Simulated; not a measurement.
MgZn2P2O8, one structure, two calculations

Cell: a Materials Project structure (computed, not necessarily an observed phase), atoms as given.

Space group P2_1/c (No. 14); a = 5.1342, b = 8.4071, c = 8.8388 Å, β = 120.06°.

| site | Wyckoff | site symmetry | x | y | z |
| --- | --- | --- | --- | --- | --- |
| Mg | 2a | -1 | 0.0000 | 0.0000 | 0.0000 |
| Zn | 4e | 1 | 0.0361 | 0.3617 | 0.1203 |
| P | 4e | 1 | 0.3372 | 0.6918 | 0.3009 |
| O11 | 4e | 1 | 0.6824 | 0.6999 | 0.3799 |
| O15 | 4e | 1 | 0.1820 | 0.8591 | 0.2428 |
| O19 | 4e | 1 | 0.2066 | 0.5791 | 0.1384 |
| O23 | 4e | 1 | 0.2584 | 0.6281 | 0.4362 |

One atom of each set is listed.

First run. Method: Kohn–Sham DFT, PBE, plane waves and PAW, scalar-relativistic, 420 eV cutoff, Γ-centred 5×3×3 k-points, Fermi–Dirac smearing 0.02 eV.

```
site  V_zz (10²¹ V/m²)     η
  Mg             -2.13  0.22
  Zn              4.42  0.47
   P             -1.02  0.69
 O11              9.94  0.65
 O15              8.76  0.80
 O19              9.32  0.89
 O23              9.06  0.24
```

Second run. The same atoms and settings, except that the functional is r2SCAN and the cutoff is 500 eV.

Question: Given the first result, estimate the second.

Answer: 

| site | V_zz | η | change of V_zz |
| --- | --- | --- | --- |
| Mg | -2.18 | 0.20 | -0.05 |
| Zn | 4.43 | 0.49 | +0.01 |
| P | -1.09 | 0.69 | -0.07 |
| O11 | 9.96 | 0.63 | +0.02 |
| O15 | 8.94 | 0.74 | +0.18 |
| O19 | 9.39 | 0.84 | +0.07 |
| O23 | 9.16 | 0.22 | +0.10 |

The largest change of V_zz is on O15, from 8.76 to 8.94. In per cent, |V_zz| changes by +2 on Mg, 0 on Zn, +6 on P, 0 to +2 on O (all sites that start above 0.5).

For the first run: The largest force is 0.3 eV/Å, so the atoms aren't at the calculated equilibrium and relaxing them would move these values.
For the second run: At this cell the r2SCAN pressure is -5 GPa, so with r2SCAN the cell would shrink if it were relaxed. The entry's cell may itself be off. The largest force is 0.6 eV/Å, so the atoms aren't at the calculated equilibrium and relaxing them would move these values. With these PAW files V_zz is typically within 2 to 3 % of all-electron values, but misses above 10 % occur on Zn.

Of two timed runs behind this (inputs of 26 atoms), the shorter took 89 s of wall time and the longer 2.6 min, on one thread of Arm Neoverse V1. Launch command: `dft run input.yaml --threads 1 --pin off --max-ram 2560MiB --backend cpu --events-out ev --progress --plain --runs-dir out`. The hosts were shared, so the times are rough. The program was a development build.
